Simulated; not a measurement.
## ZrTiN2 under changes of volume

One of the cells (11.124 Å³/atom); the others are scaled copies at fixed shape and fractional positions:

```xyz
4
Lattice="3.1587 0.0000 0.0000 0.0000 3.1587 0.0000 0.0000 0.0000 4.4597" Properties=species:S:1:pos:R:3 pbc="T T T"
Zr    0.0000    0.0000    0.0000
Ti    1.5794    1.5794    2.2298
N     1.5794    1.5794    0.0000
N     0.0000    0.0000    2.2298
```

The cell comes from a database or a generator and needn't be the stable form of this composition.

| Item | Value |
| --- | --- |
| Program | unnamed code |
| Functional | LDA |
| Potentials or basis | all-electron LAPW, scalar-relativistic |
| Cutoff | 285 eV (chosen from the basis error) |
| Basis error allowed | 0.002 eV/atom |
| k mesh | 8 × 8 × 6 |
| Occupations | fermi-dirac, width 0.05 eV |
| Spin | no spin polarisation |

```csv
volume (Å³/atom),energy over the lowest point (meV/atom),pressure (GPa)
10.457,0.00,0.7
10.679,3.30,-5.2
10.902,14.39,-10.6
11.124,32.47,-15.3
11.347,?,?
11.569,86.66,-23.3
11.792,121.52,-26.7
```

Problem. What does the run at 11.347 Å³/atom give?

Solution. Energy over the lowest point 56.77 meV/atom; pressure -19.6 GPa.

Worked out: A Birch-Murnaghan fit of order 3 (a polynomial in V^(-2/3)) to the other rows has its minimum at 10.48 Å³/atom with B0 = V·E''(V) = 295 GPa and B' = 4.5 at fixed shape and positions, which overstates the stiffness. It gives 56.85 meV/atom at 11.347 Å³/atom, against the run's 56.77, and -dE/dV = -19.6 GPa, against -19.6.

Energies are extrapolated to zero smearing.

The runs don't all hold the same shells in valence.

Cost: 7 timed runs behind this (LDA single point; inputs of 4 atoms) needed 17 to 18 s of wall time each (median 17 s), on 2 threads of Arm Neoverse V2. Launch command: `dft run input.yaml --threads 2 --pin off --max-ram 8192MiB --backend cpu --events-out ev --progress --plain --runs-dir out`. The hosts were shared, and the program was a development build.
